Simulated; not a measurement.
# SrLaGaO4: the band gap up the ladder of functionals

An exercise on one series of results from a longer session: the logs are not shown, and one member is left open.

Program: an electronic-structure code. PAW datasets, plane waves. Spin-unpolarised throughout; all numbers are computed.

## The structure to begin with

The cell was relaxed beforehand with r2SCAN.

It is tetragonal, I4mm (No. 107); conventional cell a = 3.849 Å, c = 12.573 Å, 13.30 Å³ an atom. Sr has 9 O at 2.43–2.74 Å; La has 9 O at 2.39–2.74 Å; Ga has 6 O at 1.93–2.16 Å; O has 2 Ga at 1.93 Å and 2 La at 2.58 Å and 2 Sr at 2.67 Å; O has 1 Ga at 2.16 Å and 1 Sr at 2.43 Å and 4 La at 2.74 Å.

Structure file:

```
CELL_PARAMETERS angstrom
-1.92444 1.92444 6.28634
1.92444 -1.92444 6.28634
1.92444 1.92444 -6.28634
ATOMIC_POSITIONS crystal
Sr 0.64190 0.64190 0.00000
La 0.35831 0.35831 0.00000
Ga 0.00660 0.00660 0.00000
O 0.99499 0.49499 0.50000
O 0.49499 0.99499 0.50000
O 0.83512 0.83512 0.00000
O 0.16808 0.16808 0.00000
```

Set-up of the first run:

input.yaml

```yaml
crystal:
  lattice:
    - [-1.924441212, 1.924441212, 6.2863425604]
    - [1.924441212, -1.924441212, 6.2863425604]
    - [1.924441212, 1.924441212, -6.2863425604]
  atoms:
    - { symbol: Sr, position: [0.6419042139, 0.6419042139, 0.0] }
    - { symbol: La, position: [0.3583096653, 0.3583096653, 0.0] }
    - { symbol: Ga, position: [0.0066038808, 0.0066038808, 0.0] }
    - { symbol: O, position: [0.9949925348, 0.4949925348, 0.5] }
    - { symbol: O, position: [0.4949925348, 0.9949925348, 0.5] }
    - { symbol: O, position: [0.83512069, 0.83512069, 0.0] }
    - { symbol: O, position: [0.1680764805, 0.1680764805, 0.0] }
kpoints:
  mp_grid: { grid: [10, 10, 10] }
  band_path:
    path:
      - [[0.0, 0.0, 0.0], [-1.31436906271e-17, 1.31436906271e-17, 0.5], [0.25, 0.25, 0.25], [4.229396774466e-17, 0.5, -4.229396774466e-17], [0.0, 0.0, 0.0], [0.5, 0.5, -0.5], [0.2734289712635, 0.7265710287365, -0.2734289712635]]
      - [[-0.2734289712635, 0.2734289712635, 0.2734289712635], [0.0, 0.0, 0.0]]
      - [[-1.31436906271e-17, 1.31436906271e-17, 0.5], [-0.04685794252691, 0.04685794252691, 0.5]]
      - [[0.5, 0.5, -0.04685794252691], [0.5, 0.5, -0.5]]
    npoints: 10
hamiltonian:
  xc: pbe
scf:
  occupations: { method: fermi_dirac, width: 0.02 }
  n_extra_bands: 5
output:
  forces: true
  stress: true
  eigenvalues: true
```

The run is started by

```console
> dft run input.yaml --threads 2 --pin off --max-ram 29491MiB --backend cpu --events-out ev --progress --plain --runs-dir out
```

Steps of the session up to this table: PBE bands along the symmetry lines; Single point with r2SCAN; Single point with HSE06; PBE+SOC; PBE0; LDA; DDH-PBE0; LC-ωPBE at the same geometry.

One of the session's tables, all rows but one given; the rest of the session is left out.

| level | gap (eV) |
| --- | --- |
| PBE | 3.30 |
| r2SCAN | ? |
| HSE06 | 4.78 |
| PBE+SOC | 3.28 |
| PBE0 | 5.52 |
| LDA | 3.18 |
| DDH-PBE0 | 5.25 |
| LC-ωPBE | 10.00 |

**Question.** Estimate the row for r2SCAN.

The run gave: gap (eV): 3.75. In the column «gap (eV)» it lies between PBE (3.30) and HSE06 (4.78).

Meshes: PBE 10×10×10, r2SCAN 10×10×10, HSE06 6×6×6, PBE+SOC 10×10×10, PBE0 6×6×6, LDA 10×10×10, DDH-PBE0 6×6×6, LC-ωPBE 6×6×6.

In words: The gap runs from 3.18 eV (LDA) to 10.00 eV (LC-ωPBE). PBE reaches 69 % of the HSE06 value, and r2SCAN 78 %. PBE0 lies 0.74 eV above HSE06, which differs from it by screening the long-range exchange.

To keep in mind: Warnings in the runs' records: stress scf threshold loose, stress exchange threshold loose.

Run times: 8 timed runs behind this (inputs of 7 atoms) took 18 s to 5.9 min of wall time each (median 95 s), on 2 threads of AMD EPYC 7R13 (Zen 3), plus one NVIDIA H100 GPU for 5 of the runs. Of these: LDA single point, 18 s on 2 threads; PBE band structure, 22 s on 2 threads; r2SCAN single point, 37 s on 2 threads; LC-wPBE single point, 1.8 min on one NVIDIA H100 GPU, with 2 threads; PBE0 single point, 2.3 min on one NVIDIA H100 GPU, with 2 threads; HSE06 single point, 3.9 min on one NVIDIA H100 GPU, with 2 threads. The times give a sense of scale, and aren't a controlled comparison. The hosts were shared, and the program was a development build.
